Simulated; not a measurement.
# In: equation of state with r2SCAN

The system is In.

```
In
1.0
     1.66964    0.96397    8.20746
    -1.66964    0.96397    8.20746
     0.00000   -1.92793    8.20746
In
3
Direct
  0.22199 0.22199 0.22199
  0.77801 0.77801 0.77801
  0.00000 0.00000 0.00000
```

This isn't the form of In at room conditions, which is tetragonal.

```
Program             : unnamed code
Task                : equation of state
Functional          : r2SCAN
Potentials or basis : all-electron LAPW, scalar-relativistic
Basis error allowed : 0.002 eV/atom
k mesh              : 9 × 9 × 9
Occupations         : fermi-dirac, width 0.05 eV
Spin                : no spin polarisation
```

* Equilibrium volume: 26.44 Å³/atom
* Bulk modulus at fixed shape and positions: 40 GPa
* Pressure derivative of the bulk modulus: 5.1

Energy against volume, from the lowest point:
| volume (Å³/atom) | energy (meV/atom) |
| --- | --- |
| 24.834 | 13.92 |
| 25.363 | 5.97 |
| 25.891 | 1.47 |
| 26.419 | 0.00 |
| 26.948 | 1.17 |
| 27.476 | 4.73 |
| 28.005 | 10.41 |

All runs of the series together: 2.6 min on 2 threads of Arm Neoverse V2, with other jobs on the host.

Caveat: the cell was scaled at fixed shape and fractional positions, which overstates the stiffness of a crystal with free parameters, most of all of layers and chains.
